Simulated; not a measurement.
A crystal relaxed with r2SCAN+rVV10 has space group C2/m (No. 12) and a = 6.855 Å, b = 11.826 Å, c = 6.331 Å, β = 111.0°.

| atom | site | x | y | z |
| --- | --- | --- | --- | --- |
| Y | 4g | 0.5000 | 0.6663 | 0.0000 |
| Xx | 4i | 0.2200 | 0.0000 | 0.2527 |
| Xx | 8j | 0.2408 | 0.1780 | 0.7550 |

The r2SCAN gap is indirect, 5.04 eV (Γ to Y), below the direct gap of 5.14 eV at Y. With HSE06 the valence top lies at Γ and the conduction bottom at Y, 5.91 eV higher; the smallest vertical gap, at Y, is 6.03 eV. The PBE gap is indirect, 4.52 eV (Γ to Y), below the direct gap of 4.62 eV at Y. Meshes: r2SCAN 4×4×4, HSE06 4×4×4, PBE 4×4×4. r2SCAN's ε∞ is 2.9 along x and y, 2.6 along z.

Task: Which element is Xx?
A. F
B. Br
C. I
D. Cl

Result: D. Xx is Cl: YCl₃ (started from an entry of an open crystallographic database). Around Y lie 6 Cl at 2.64 Å; around Cl lie 2 Y at 2.64 Å.

No spin polarisation and no zero-point or thermal motion.

The meshes of the hybrids are coarse, so their gaps aren't converged to the digits shown.

Time and hardware: 7 timed runs behind this (inputs of 8 atoms) took 6.9 s to 4 min of wall time each (median 79 s), on 2 threads of AMD EPYC 7R13 (Zen 3), plus one NVIDIA H100 GPU for 2 of the runs. The hosts were shared with other jobs. The program was a development build.
